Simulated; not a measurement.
## Na10SrSn12, one structure, two calculations

Cell: a measured structure from the Crystallography Open Database (COD), its atoms then relaxed with PBE in this cell.

Space group I-43m (No. 217); a = 11.2176 Å.

```
site  Wyckoff  site symmetry       x       y       z
 Na1      12d           -4..  0.2500  0.5000  0.0000
 Na7       8c            .3m  0.3070  0.3070  0.3070
  Sr       2a           -43m  0.0000  0.0000  0.0000
  Sn      24g            ..m  0.0924  0.0924  0.2822
```

One atom of each set is listed; the run and its k-mesh use a cell of 23 atoms with edges of 9.71, 9.71, 9.71 Å.

First run. Method: Kohn–Sham DFT, PBE, plane waves and PAW, scalar-relativistic, 420 eV cutoff, Γ-centred 4×4×4 k-points, Fermi–Dirac smearing 0.05 eV.

```json
{"site": "Na1", "V_zz (10²¹ V/m²)": "0.17", "η": "0.00"}
{"site": "Na7", "V_zz (10²¹ V/m²)": "-0.13", "η": "0.00"}
{"site": "Sn", "V_zz (10²¹ V/m²)": "-8.18", "η": "0.64"}
```

Second run. The same atoms and settings, except that the functional is r2SCAN and the cutoff is 500 eV.

**Question.** Given the first result, estimate the second.

**Answer.** 

```
site   V_zz     η  change of V_zz
 Na1   0.18  0.00           +0.01
 Na7  -0.14  0.00           -0.01
  Sn  -9.53  0.74           -1.35
```

The largest change of V_zz is on Sn, from -8.18 to -9.53. In per cent, |V_zz| changes by +16 on Sn (all sites that start above 0.5). Sites without a gradient aren't listed. Isomer shifts (Sn against SnO₂, from the density at the nucleus and a line fitted to measured compounds for each functional; the lines scatter by about 0.1 mm/s, so smaller changes between functionals mean little): Sn 2.32 → 2.28 mm/s.

Without spin–orbit coupling (the program notes it for Sn and Sr) the gradients can shift by some per cent, and by up to a factor of two, as the program warns.
For the first run: With a gap of 0.7 eV on this mesh, small gradients can still move by 0.1 × 10²¹ V/m² or more as the k-mesh gets denser.
For the second run: With these PAW files V_zz is typically within 2 to 3 % of all-electron values, but misses above 10 % occur on Sn. With a gap of 1.0 eV on this mesh, small gradients can still move by 0.1 × 10²¹ V/m² or more as the k-mesh gets denser.

Of two timed runs behind this (inputs of 23 atoms), the shorter took 4.6 min of wall time and the longer 5.1 min, on one thread of Arm Neoverse V2. Launch command: `dft run input.yaml --threads 1 --pin off --max-ram 3072MiB --backend cpu --events-out ev --progress --plain --runs-dir out`. The hosts were shared with other jobs. The program was a development build.
